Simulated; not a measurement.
**In₂Au: course of a relaxation**

The calculation used DFT PBEsol, scalar-relativistic, plane waves, PAW. (420 eV cutoff, 8×8×6 k-mesh, Gaussian smearing of 0.10 eV, no spin polarisation)

What was changed: biaxial strain in the a-b plane, c and atoms relaxed: +4.0 %.

Spin–orbit coupling is left out, which can shift energies with elements as heavy as these.

Command:

```bash
dft run input.yaml --threads 1 --pin off --max-ram 1331MiB --backend cpu --events-out ev --progress --plain --runs-dir out
```

Input:

```yaml
crystal:
  lattice:
    - [3.4007908056, 3.4007908056, 0.0]
    - [-3.4007908056, 3.4007908056, 0.0]
    - [0.0, 0.0, 6.3830227429]
  atoms:
    - { symbol: In, position: [0.0, 0.5, 0.75] }
    - { symbol: In, position: [0.5, 0.0, 0.75] }
    - { symbol: In, position: [0.5, 0.0, 0.25] }
    - { symbol: In, position: [0.0, 0.5, 0.25] }
    - { symbol: Au, position: [0.0, 0.0, 0.0] }
    - { symbol: Au, position: [0.5, 0.5, 0.5] }
basis:
  ecutwfc: 420
kpoints:
  mp_grid: { grid: [8, 8, 6] }
hamiltonian:
  xc: pbesol
scf:
  occupations: { method: gaussian, width: 0.1 }
output:
  forces: true
  stress: true
  eigenvalues: true
relax:
  adjacent_minimum: "off"
  f_tol: 0.008
  max_steps: 40
  cell: { stress_tol: 0.015, fix: [a, b, gamma] }
```

F is the free energy. Steps run on the plane waves of an earlier cell, but the last one, and at times one on the way, on a freshly chosen basis, so a repeated geometry can differ a little in energy. The held parts of the cell keep their stress, so P needn't end at zero.

Steps:

```
step F − F(1) (eV) largest force component (eV/Å) V (Å³/atom) P (GPa)
   1         0.0000                           0.000       24.607    -3.15
   2        -0.0119                           0.000       24.128    -2.07
   3        -0.0121                           0.000       24.194    -2.23
   4        -0.0114                           0.000       24.194    -2.23
```

Relaxed structure:

```cif
data_structure
_symmetry_space_group_name_H-M 'P 1'
_symmetry_Int_Tables_number 1
_cell_length_a 4.8094
_cell_length_b 4.8094
_cell_length_c 6.2758
_cell_angle_alpha 90.000
_cell_angle_beta 90.000
_cell_angle_gamma 90.000
_cell_volume 145.16
loop_
_atom_site_label
_atom_site_type_symbol
_atom_site_fract_x
_atom_site_fract_y
_atom_site_fract_z
_atom_site_occupancy
In1 In 0.00000 0.50000 0.75000 1
In2 In 0.50000 0.00000 0.75000 1
In3 In 0.50000 0.00000 0.25000 1
In4 In 0.00000 0.50000 0.25000 1
Au1 Au 0.00000 0.00000 0.00000 1
Au2 Au 0.50000 0.50000 0.50000 1
```

Symmetry: I4/mmm, No. 139, tetragonal system. The conventional cell has a = 4.809 Å, b = 4.809 Å, c = 6.276 Å, α = 90.00°, β = 90.00°, γ = 90.00°. Around In (site symmetry -4m2) lie 4 Au at 2.87 Å and 2 In at 3.14 Å. Au (site symmetry 4/mmm) is surrounded by 8 In at 2.87 Å.

The run converged. The run took about 2.4 core-minutes.